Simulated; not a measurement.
AlN: stiffness from a series of strains

```
CELL_PARAMETERS angstrom
0.00000 1.97800 1.97800
1.97800 0.00000 1.97800
1.97800 1.97800 0.00000
ATOMIC_POSITIONS crystal
Al 0.00000 0.00000 0.00000
N 0.50000 0.50000 0.50000
```

Atom numbers follow the list: Al1, N2.

The geometry is COD entry 1523095, unchecked; take it as a test cell.

All numbers below come from DFT, PBE, all-electron LAPW, scalar-relativistic.

The runs use a Γ-centred 10×10×10 k mesh, Fermi–Dirac smearing of 0.02 eV, basis error target 1 meV/atom, no spin polarisation.

The strain is applied along the Cartesian axes of the cell as listed (γ is the engineering shear, twice εxy = εyz = εzx). Fractional coordinates are held (clamped ions).

σ is the change of stress from the unstrained cell, whose pressure is 25.5 GPa (positive in compression); in σ tension is positive, so slopes are stress–strain coefficients at that pressure.

Only quantities that a quadratic follows smoothly over the whole series are listed; rougher ones are left out.

```
      γ  σxy (GPa)
-0.0300      -9.85
-0.0200      -6.67
-0.0100      -3.39
 0.0000       0.00
 0.0200       7.06
 0.0300      10.73
```

Fit the series and read off the stiffness at zero strain.

Least-squares fits y = p0 + p1 x + p2 x² to the rows give σxy (GPa): p1 = 343, p2 = 490. So C44 (clamped ions) = 343 GPa.

One run, at γ = 0.0100, is withheld. Predict its row.

The fits give 3.48; the run gave 3.48.

Timing: 7 timed runs behind this (inputs of 2 atoms) took 7.7 to 16 s of wall time each (median 9.3 s), on one thread of Intel Xeon Platinum 8488C (Sapphire Rapids), where recorded. Launch command of the longest: `dft run input.yaml --threads 1 --pin off --max-ram 3072MiB --backend cpu --events-out ev --progress --plain --runs-dir out`. Some hosts were shared, and the program was a development build.
